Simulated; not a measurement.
# AlH3O3: Electrostatic potentials at the O nuclei

Cell: an entry of the Crystallography Open Database (COD; perhaps a calculated or model structure), ions relaxed with PBE at fixed cell.

```cif
data_AlH3O3
_symmetry_space_group_name_H-M 'P2_12_12_1'
_symmetry_Int_Tables_number 19
_cell_length_a 5.0635
_cell_length_b 5.1397
_cell_length_c 7.2556
_cell_angle_alpha 90.000
_cell_angle_beta 90.000
_cell_angle_gamma 90.000
loop_
_atom_site_label
_atom_site_type_symbol
_atom_site_symmetry_multiplicity
_atom_site_Wyckoff_symbol
_atom_site_fract_x
_atom_site_fract_y
_atom_site_fract_z
Al Al 4 a 0.7518 0.4997 0.0004
H5 H 4 a 0.4649 0.7975 0.2533
H9 H 4 a 0.2860 0.5417 0.5203
H13 H 4 a 0.9196 0.8310 0.2014
O17 O 4 a 0.3674 0.9631 0.2501
O21 O 4 a 0.9154 0.8217 0.4409
O25 O 4 a 0.9264 0.8193 0.0641
```

One atom of each set is listed.

The numbers come from a DFT calculation (PBE, plane waves and PAW, scalar-relativistic, 420 eV cutoff, Γ-centred 4×4×3 k-points, Fermi–Dirac smearing 0.02 eV).

The potential at a nucleus is that of all electrons and the other nuclei. A higher potential binds the core electrons more strongly, so differences between sites of one element are the initial-state part of core-level shifts.

**Question.** Rank the O sites by the potential at the nucleus, lowest first, and give each against the lowest.
A. O25: 1 H at 1.00 Å, 2 Al at 1.92–1.95 Å; also 1 H at 1.68 Å
B. O21: 1 H at 1.00 Å, 2 Al at 1.91–1.96 Å; also 1 H at 1.74 Å
C. O17: 1 H at 0.98 Å, 2 Al at 1.92 Å; also 1 H at 1.92 Å

**Answer.** B (0.00 V), A (0.10 V), C (0.19 V).

Run time: the run behind this (28 atoms in its input) took 94 s (wall time) on one thread of Arm Neoverse V2, with a peak memory of 0.53 GiB. Launch command: `dft run input.yaml --threads 1 --pin off --max-ram 3072MiB --backend cpu --events-out ev --progress --plain --runs-dir out`. The host was shared, and the program was a development build.
